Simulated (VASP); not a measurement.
Crystal: LaSi3Ir.

```
Ir La Si
1.0
    -2.13900    2.13900    4.91500
     2.13900   -2.13900    4.91500
     2.13900    2.13900   -4.91500
Ir La Si
1 1 3
Direct
  0.65530 0.65530 0.00000
  0.00000 0.00000 0.00000
  0.41120 0.41120 0.00000
  0.26150 0.76150 0.50000
  0.76150 0.26150 0.50000
```

* Program: VASP 6.6.1
* Task: relaxation of cell and atoms
* Functional: PBE
* Dispersion: D3(BJ)
* Potentials or basis: VASP PAW PBE potentials, release 64 (Ir, La, Si)
* Cutoff: 600 eV
* k mesh: 7 × 7 × 7
* Occupations: fermi-dirac, width 0.05 eV
* Spin: no spin polarisation

At the start: pressure -2.0 GPa; volume 17.99 Å³/atom.

**Question.** How do energy, volume and symmetry change on relaxing?

**Answer.** Over 12 steps the energy falls by 4.4 meV/atom and the volume is 17.66 Å³/atom (-1.8 %); space group I4mm (No. 107, to 0.05 Å).

The path:
```
step  energy change (eV)  largest force (eV/Å)  pressure (GPa)  volume (Å³)
   1              0.0000                0.4562           -1.95        89.95
   2             -0.0097                0.2373            2.31        87.13
   3             -0.0167                0.2349            0.57        88.21
   4             -0.0214                0.0779           -0.13        88.43
   5             -0.0214                0.0697           -0.08        88.41
   6             -0.0219                0.0236           -0.03        88.33
   7             -0.0220                0.0121           -0.03        88.34
   8             -0.0220                0.0099           -0.03        88.34
   9             -0.0220                0.0050            0.02        88.31
  10             -0.0220                0.0027            0.03        88.30
  11             -0.0220                0.0057            0.03        88.31
  12             -0.0220                0.0043            0.00        88.32
```

Final structure:
```
Ir La Si
1.0
    -2.12232    2.12232    4.90210
     2.12232   -2.12232    4.90210
     2.12232    2.12232   -4.90210
Ir La Si
1 1 3
Direct
  0.65254 0.65254 0.00000
  0.99933 0.99933 0.00000
  0.41068 0.41068 0.00000
  0.26348 0.76348 0.50000
  0.76348 0.26348 0.50000
```

Caveat: pairwise dispersion overbinds metals, which lowers pressure and volume.

Cost: the PBE+D3(BJ) cell relaxation behind this (5 atoms in its input) took 15 min on one MPI rank of AMD EPYC 7R43 (Zen 3). Command: `mpirun -np 1 vasp_std > vasp.out`. The host was shared, so the time is rough.
